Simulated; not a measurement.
# Settings and field gradients in BaGaBO3F2

Cell: a Materials Project structure (computed, not necessarily an observed phase), atoms as given.

Space group P6_3/m (No. 176); a = 4.9478, c = 9.8662 Å, γ = 120.00°.

```
site  Wyckoff  site symmetry       x       y       z
  Ba       2b           -3..  0.0000  0.0000  0.0000
  Ga       2c           -6..  0.3333  0.6667  0.2500
   B       2d           -6..  0.6667  0.3333  0.2500
   O       6h            m..  0.9345  0.6233  0.2500
   F       4f            3..  0.3333  0.6667  0.4523
```

One atom of each set is listed.

Reference run. All values are calculated (DFT, PBE, plane waves and PAW, scalar-relativistic, 420 eV cutoff, Γ-centred 5×5×2 k-points, Fermi–Dirac smearing 0.02 eV), not measured.

It gives V_zz (10²¹ V/m²) O 7.37 (η 0.06), F 6.22 (η 0.00), Ga 5.99 (η 0.00), among others. Each of these runs changes the input as listed (caps on SCF iterations aside):

A. kpoints.mp_grid.grid: [5, 5, 2] → [6, 6, 2]
B. basis.ecutwfc: not typed → 200 eV; scf.occupations.width: 0.02 → not typed; scf.occupations.method: fermi_dirac → tetrahedron_uncorrected

Task: How does each run end, and how far do the gradients move?

Result: 

```csv
run,O V_zz (η),F V_zz (η),Ga V_zz (η),"largest change of a gradient tensor, all atoms",note
A,7.37 (0.06),6.22 (0.00),5.99 (0.00),0.00,converged
B,6.11 (0.17),4.77 (0.00),7.85 (0.00),1.86,converged; cutoff below the recommended one
```

Run B moves them most, on Ga (V_zz from 5.99 to 7.85); against its own size the tensor moves most on B among sites above 0.3 (by 1.10, V_zz from 2.41 to 1.31).

In run B the shift comes from basis.ecutwfc: the other keys steer the path to self-consistency or leave the density as it is (the gap is far wider than the smearing).

On the reference run: Without spin–orbit coupling (the program notes it for Ba) the gradients can shift by some per cent, and by up to a factor of two, as the program warns.

Timing: 3 timed runs behind this (inputs of 16 atoms) took 8.6 to 28 s of wall time each, on one thread of Arm Neoverse V1. Launch command: `dft run input.yaml --threads 1 --pin off --max-ram 2560MiB --backend cpu --events-out ev --progress --plain --runs-dir out`. The hosts were shared, and the program was a development build.
